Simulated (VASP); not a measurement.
PtS:

```xyz
4
Lattice="3.4945 0.0000 0.0000 0.0000 3.4945 0.0000 0.0000 0.0000 6.1163" Properties=species:S:1:pos:R:3 pbc="T T T"
Pt    1.7472    0.0000    3.0581
Pt    0.0000    1.7472    0.0000
S     0.0000    0.0000    4.5872
S     0.0000    0.0000    1.5291
```

The cell comes from a database or a generator and needn't be the stable form of this composition.

- Program: VASP 6.6.1
- Task: relaxation of cell and atoms
- Functional: PBEsol
- Potentials or basis: VASP PAW PBE potentials, release 64 (Pt, S)
- Cutoff: 600 eV
- k mesh: 10 × 10 × 6
- Occupations: gaussian, width 0.02 eV
- Spin: no spin polarisation

At the start: pressure -3.1 GPa; volume 18.67 Å³/atom.

Question: How do energy, volume and symmetry change on relaxing?

Answer: Over 7 steps the energy falls by 3.6 meV/atom and the volume is 18.31 Å³/atom (-1.9 %); space group P4_2/mmc (No. 131, to 0.05 Å).

Step by step:
```
step  energy change (eV)  largest force (eV/Å)  pressure (GPa)  volume (Å³)
   1              0.0000                0.0000           -3.06        74.69
   2              0.0301                0.0000            5.94        70.89
   3             -0.0146                0.0000           -0.05        73.28
   4             -0.0146                0.0000            0.02        73.25
   5             -0.0146                0.0000           -0.05        73.27
   6             -0.0146                0.0000           -0.04        73.27
   7             -0.0146                0.0000            0.00        73.24
```

Final structure:
```
CELL_PARAMETERS angstrom
3.47405 0.00000 0.00000
0.00000 3.47405 0.00000
0.00000 0.00000 6.06830
ATOMIC_POSITIONS crystal
Pt 0.50000 0.00000 0.50000
Pt 0.00000 0.50000 0.00000
S 0.00000 0.00000 0.75000
S 0.00000 0.00000 0.25000
```

Caveat: the PAW data sets were made with another functional, which shifts forces and pressure a little.

Time and hardware: the PBEsol cell relaxation behind this (4 atoms in its input) needed 4.7 min on one MPI rank of Intel Xeon Platinum 8488C (Sapphire Rapids). The command was `mpirun -np 1 vasp_std > vasp.out`. The host was shared with other jobs.
